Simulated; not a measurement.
**AlB2-type ThGa2**

**What was measured.** A cell as deposited of hexagonal ThGa2 (space group P6/mmm), temperature not stated, from the Crystallography Open Database (1983), has a, c = 4.249, 4.253 Å and 22.17 Å³/atom.

Level of theory: DFT, HSE06, scalar-relativistic, no spin polarisation; plane waves to 420 eV with PAW datasets, 6×6×6 k-mesh, Gaussian smearing of 0.05 eV. The datasets are the program's generated set soft_2.

Space group P6/mmm (No. 191). a = 4.252 Å, b = 4.252 Å, c = 4.242 Å, α = 90.00°, β = 90.00°, γ = 120.00°
```csv
atom,site,symmetry,x,y,z
Th,1a,6/mmm,0.0000,0.0000,0.0000
Ga,2d,-6m2,0.3333,0.6667,0.5000
```

The start was a prototype's sites filled with these elements; the Crystallography Open Database holds the compound in this structure.

The cell above was scaled in volume, and shape and atoms were relaxed at each volume within its symmetry. Energies are counted from the cell above.

The volume is at zero pressure for this level.

```csv
V (Å³/atom),ΔE (meV/atom),P from the stress (GPa)
21.251,12.07,4.53
21.694,2.90,2.14
22.136,0.00,-0.01
22.579,2.74,-1.94
23.022,10.45,-3.62
```

**Question.** Do the energies and the pressures agree? Compare −ΔE/ΔV between neighbouring points (1 meV/Å³ = 0.1602 GPa) with the mean of their pressures.

**Answer.** 
```tsv
interval (Å³/atom)	−ΔE/ΔV (GPa)	mean P (GPa)
21.25 to 21.69	3.3	3.3
21.69 to 22.14	1.0	1.1
22.14 to 22.58	-1.0	-1.0
22.58 to 23.02	-2.8	-2.8
```
They differ by 0.02 GPa at most.

**Question.** What do the two routes give for V0, B0 and B0′?

**Answer.** A third-order Birch–Murnaghan fit of the energies: V0 = 22.13 Å³/atom, B0 = 101 GPa, B0′ = 4.8. A polynomial of P in ln V, with B = −dP/d ln V at P = 0: V0 = 22.13 Å³/atom, B0 = 102 GPa, B0′ = 4.7.

B0·V0 = 101.4 GPa × 22.13 Å³ = 14.01 eV/atom sets the scale: near the minimum ΔE ≈ ½ B0 V0 x², with x = V/V0 − 1, and a pressure of 1.0 GPa squeezes the volume by about 1 %. At the ends of the curve: x = −4.0 % predicts 11.1 meV/atom and the run gives 12.1; x = +4.0 % predicts 11.3 meV/atom and the run gives 10.5. The lopsidedness is anharmonic: atoms resist being pushed together more than being pulled apart.

**Comparison.** The computed cell (4.252, 4.242 Å, 22.14 Å³/atom) differs from the database's by −0.1 % in volume, about −0.0 % in length. Agreement this close is partly luck: the calculation is for a static lattice, the crystal has zero-point motion and thermal expansion.

Spin–orbit coupling, which matters for such heavy elements, is left out. Pressures of hybrids are less tightly converged. For a metal under a hybrid functional this mesh is coarse.

Wall time of the runs with 3 atoms in the input, where recorded: HSE06 fixed-volume relaxation (4 runs), 43 to 62 s each; HSE06 single point, 2.9 min. They ran on 4 threads of Intel Xeon 6975P-C (Granite Rapids). Launch command: `dft run input.yaml --threads 4 --pin off --max-ram 8192MiB --backend cpu --events-out ev --progress --plain --runs-dir out`. Each time covers all that its run computed. The hosts were shared, and the program was a development build.
